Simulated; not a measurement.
**SiF4: how the settings move a single-point run**

How sensitive is a single-point run of SiF4 to its settings? A reference run comes first, then one run with altered input.

Program: an electronic-structure code. Level of theory: reference: DFT, PBE, all-electron PAW with datasets made for the crystal, scalar-relativistic. These are calculated values, not measurements.

1 further run of the same task is left out (it didn't finish).

## (1) Starting point

Symmetry: I-43m, No. 217, cubic system. Conventional cell: a = 5.410 Å, b = 5.410 Å, c = 5.410 Å, α = 90.00°, β = 90.00°, γ = 90.00°. Si (site symmetry -43m) is surrounded by 4 F at 1.61 Å. F (site symmetry 3m) is surrounded by 1 Si at 1.61 Å.

Structure file:

```cif
data_structure
_symmetry_space_group_name_H-M 'P 1'
_symmetry_Int_Tables_number 1
_cell_length_a 4.6852
_cell_length_b 4.6852
_cell_length_c 4.6852
_cell_angle_alpha 109.471
_cell_angle_beta 109.471
_cell_angle_gamma 109.471
_cell_volume 79.17
loop_
_atom_site_label
_atom_site_type_symbol
_atom_site_fract_x
_atom_site_fract_y
_atom_site_fract_z
_atom_site_occupancy
Si1 Si 0.00000 0.00000 0.00000 1
F1 F 0.34400 0.34400 0.34400 1
F2 F 0.65600 0.00000 0.00000 1
F3 F 0.00000 0.00000 0.65600 1
F4 F 0.00000 0.65600 0.00000 1
```

## (2) Reference

File input.yaml:

```yaml
crystal:
  lattice:
    - [-2.705, 2.705, 2.705]
    - [2.705, -2.705, 2.705]
    - [2.705, 2.705, -2.705]
  atoms:
    - { symbol: Si, position: [0.0, 0.0, 0.0] }
    - { symbol: F, position: [0.344, 0.344, 0.344] }
    - { symbol: F, position: [0.656, 0.0, 0.0] }
    - { symbol: F, position: [0.0, 0.0, 0.656] }
    - { symbol: F, position: [0.0, 0.656, 0.0] }
kpoints:
  mp_grid: { grid: [7, 7, 7] }
  band_path:
    path:
      - [0.0, 0.0, 0.0]
      - [0.5, -0.5, 0.5]
      - [0.0, 0.0, 0.5]
      - [0.0, 0.0, 0.0]
      - [0.25, 0.25, 0.25]
      - [0.5, -0.5, 0.5]
      - [0.25, 0.25, 0.25]
      - [0.0, 0.0, 0.5]
    npoints: 8
scf:
  occupations: { method: fermi_dirac, width: 0.02 }
hamiltonian:
  xc: pbe
  pseudopotentials: { kind: all_electron, datasets: crystal }
output:
  forces: true
  stress: true
  eigenvalues: true
  efg: { contact_densities: true }
```

The run is started by

```
$ dft run input.yaml --threads 2 --pin off --max-ram 6144MiB --backend cpu --events-out ev --progress --plain --runs-dir out
```

## (3) Changing settings: xc rpbe

Edit input.yaml of step 2 so:

```diff
@@ -27,3 +27,3 @@
 hamiltonian:
-  xc: pbe
+  xc: rpbe
   pseudopotentials: { kind: all_electron, datasets: crystal }
```

What does the calculation give? Wanted: for each run, ending; energy change; pressure; gap; force.

The runs gave:

```tsv
run	ending	energy change	pressure (GPa)	gap (eV)	force (eV/Å)	cycles	time
reference	converged	-	-4.3	7.38	1.30	8	37 s
1: xc rpbe	converged	not comparable	-2.0	7.57	1.12	8	42 s
```

Residual by cycle in the longest SCF loop of each run; runs are numbered as in the table. The quantity is the density residual dr2, in eV.

```tsv
cycle	reference	run 1
1	7.18	7.56
2	0.331	0.334
3	0.108	0.115
4	0.00148	0.00167
5	1.0e-4	1.0e-4
6	2.7e-6	3.9e-6
7	3.3e-7	4.9e-7
8	1.1e-8	6.7e-9
```

What this shows: After a change of functional the difference of the totals has no physical meaning; the pressure goes from -4.3 to -2.0 GPa, the gap on the mesh goes from 7.38 to 7.57 eV and the largest force goes from 1.30 to 1.12 eV/Å. At this fixed cell a higher pressure means that this functional prefers a larger volume than the reference.

The gaps are Kohn-Sham values of a semilocal functional, not quasiparticle or optical gaps. Such gaps usually fall short of the measured ones.

Run times: of two timed runs behind this (inputs of 5 atoms), the shorter took 37 s of wall time and the longer 42 s, on 2 threads of Arm Neoverse V1. The hosts were shared with other jobs. The program was a development build.
